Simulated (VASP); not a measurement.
Here is a VASP 6.6.1 calculation.

File INCAR:

```
SYSTEM = AlAu
PREC = Accurate ; ENCUT = 600
EDIFF = 1E-6 ; ISMEAR = 1
SIGMA = 0.1 ; LREAL = .FALSE.
LASPH = .TRUE. ; NELM = 80
ALGO = Normal ; ISIF = 3
LWAVE = .FALSE. ; LCHARG = .FALSE.
GGA = PS ; IBRION = 2
NSW = 90 ; EDIFFG = -0.01
KPAR = 4
```

Contents of KPOINTS:

```
Automatic mesh
0
G
  6 12 6
  0 0 0
```

Contents of POSCAR:

```
AlAu
1.0
    6.3254000000      0.0000000000      0.0000000000
    0.0000000000      3.3286000000      0.0000000000
   -0.3505548679      0.0000000000      6.3901918066
Al Au
4 4
Direct
    0.9211000000      0.7500000000      0.3180000000
    0.0789000000      0.2500000000      0.6820000000
    0.5492000000      0.7500000000      0.8215000000
    0.4508000000      0.2500000000      0.1785000000
    0.3092000000      0.7500000000      0.4737000000
    0.6908000000      0.2500000000      0.5263000000
    0.1871000000      0.7500000000      0.0076000000
    0.8129000000      0.2500000000      0.9924000000
```

Potentials or basis: VASP PAW PBE potentials, release 64 (Al, Au).

Command:

```sh
$ cat potpaw_PBE.64/Al/POTCAR potpaw_PBE.64/Au/POTCAR > POTCAR
$ mpirun -np 4 vasp_std > vasp.out
```

(1) Predict the space group after relaxing (to 0.05 Å).

(2) Estimate the band gap on the k mesh.

(3) Estimate the relaxed volume.

Results:

(1) P2_1/m (No. 11).

(2) none (metal or under the smearing width).

(3) 16.85 Å³/atom.

Caveat: the PAW data sets were made with another functional, which shifts forces and pressure a little.

Run time: the PBEsol cell relaxation behind this (8 atoms in its input) took 16 min of wall time on 4 MPI ranks of Intel Xeon Platinum 8488C (Sapphire Rapids). The host was shared with other jobs.
